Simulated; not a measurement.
## Point defect: Sn on an As site in GaAs

Level of theory: DFT LDA, scalar-relativistic, plane waves, PAW. (420 eV cutoff, 4×4×4 k-mesh, shifted by half a step, Gaussian smearing of 0.02 eV, collinear spin in charge 0 alone)

Host crystal, relaxed:

```
Ga As
1.0
     0.00000    2.80169    2.80169
     2.80169    0.00000    2.80169
     2.80169    2.80169    0.00000
Ga As
1 1
Direct
  0.00000 0.00000 0.00000
  0.75000 0.75000 0.75000
```

Supercell of 32 atoms, rows in host cell vectors: 1 -3 1; -3 1 1; 1 1 -3. Atoms relax at the host's cell from a start displaced at random by 0.06 Å near the defect, so other minima may exist. The cell is small, so energies carry finite-size errors of tenths of an eV. The host's Kohn–Sham gap is 0.49 eV.

Starting moments were lost in some runs.

Defect: Sn on an As site at (0.750, 0.750, 0.750) of the host cell, charge 0.

**Question.** Give the relaxed supercell.

**Answer.**
```xyz
32
Lattice="-5.6034 5.6034 -5.6034 5.6034 -5.6034 -5.6034 -5.6034 -5.6034 5.6034" Properties=species:S:1:pos:R:3 pbc="T T T"
Ga    2.8663   -2.7458   -5.5455
Ga    2.7905   -5.5914   -2.8080
Ga   -2.7895   -2.8214   -5.6213
Ga    0.0192   -0.0097   -5.6183
Ga   -2.8127   -5.6109   -2.7886
Ga    0.0215   -2.8203   -2.8065
Ga    0.0193   -5.5914    0.0053
Ga   -2.8116    2.7840   -5.5993
Ga   -5.5822   -2.8004   -2.7851
Ga   -2.7408   -0.0621   -2.8653
Ga   -2.8105   -2.7988   -0.0154
Ga   -0.0034    0.0116   -0.0162
Ga   -2.7910   -5.5904    2.8149
Ga   -5.6520    2.8564   -2.8591
Ga   -5.6573   -0.0639    0.0598
Ga   -5.6036   -2.8212    2.8190
Sn   -4.1961    1.3945   -1.3986
As    1.3998   -7.0322   -4.1788
As   -4.1977   -4.2078   -7.0041
As   -1.4178   -1.3817   -7.0123
As   -4.2035   -6.9838   -4.2273
As   -1.4175   -4.2111   -4.1802
As   -1.3738   -6.9835   -1.3963
As    1.4061   -4.2064   -1.4000
As   -6.9767   -4.1996   -4.1793
As   -4.1927   -1.4297   -4.2284
As   -4.1968   -4.2065   -1.3996
As   -1.3751   -1.4257   -1.4099
As    1.4122   -1.3817   -4.1803
As   -7.0201    1.4053   -4.2245
As   -7.0222   -1.4263   -1.3962
As   -1.3731    1.3929   -4.2260
```
Around the defect: 4 Ga at 2.53 Å. The run ended with a moment of 0.00 μB, which may not be the ground spin state.

Cost: 3 runs of about 3 core-hours in all, on Intel Xeon 6975P-C (Granite Rapids) (shared hosts).